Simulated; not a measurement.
Point defect: C on a N site in GaN

The calculation used an electronic-structure code, DFT PBE, scalar-relativistic, plane waves, PAW. Run with 420 eV cutoff, 3×3×3 k-mesh, Gaussian smearing of 0.01 eV, collinear spin in charge 0 alone.

Host crystal, relaxed:

```
Ga N
1.0
     0.00000    2.27424    2.27424
     2.27424    0.00000    2.27424
     2.27424    2.27424    0.00000
Ga N
1 1
Direct
  0.00000 0.00000 0.00000
  0.75000 0.75000 0.75000
```

Supercell of 32 atoms, rows in host cell vectors: 3 -1 -1; -1 3 -1; -1 -1 3. Atoms relax at the host's cell, keeping the symmetry that the supercell leaves at the site. The cell is small, so energies carry finite-size errors of tenths of an eV. The host's Kohn–Sham gap is 1.54 eV. Atoms are taken from and returned to the elements' standard states. Charged cells are corrected for image charges with the computed static dielectric tensor (mean 11.0) and aligned with the host's potential at far atoms (alignment terms reach 0.22 eV; the program doubts the alignment in some charges, where it is up to 0.22 eV). No band-filling term is added, and the Fermi level counts from the host's valence band top.

Defect: C on a N site set at (0.750, 0.750, 0.750) of the host cell. Before relaxation its nearest neighbours are 4 Ga at 1.97 Å.

```tsv
charge	E_f at the valence band top (eV)	over the neutral state (eV)	moment (μB)	largest move (Å)	atoms near the site
+1	3.52	0.18	0.00	0.02	4 Ga at 1.99 Å
0	3.35	0.00	0.11	0.02	4 Ga at 1.97 Å
-1	3.79	0.45	0.00	0.02	4 Ga at 1.95 Å
```

Among the charges computed the stable one is 0 at the valence band top, changing to -1 at 0.45 eV. In charge +1 the extra carrier would gain by moving to a band edge of the host, so it isn't bound in the gap. In charge +1, 0 the cell has partly filled bands: a level of the defect may be part filled, the carrier may sit in the host's bands, or levels may cross between the k points, so transitions that involve it are doubtful. Fractional moments come from partly filled bands of the small cell.

Time and hardware: 7 of the runs behind this (inputs of 2 to 32 atoms) took 2.5 to 35 s of wall time each (median 17 s), on 1 to 4 threads of Arm Neoverse V1 or Intel Xeon Platinum 8581C (Emerald Rapids), where recorded. Of these: PBE single point, 13 s on 4 threads; PBE relaxation (3 runs), 17 to 35 s each on 4 threads. Launch command of the longest: `dft run input.yaml --threads 4 --pin off --max-ram 8192MiB --backend cpu --events-out ev --progress --plain --runs-dir out`. Each time covers all that its run computed. Some machines were shared, so the times are rough. The program was a development build.
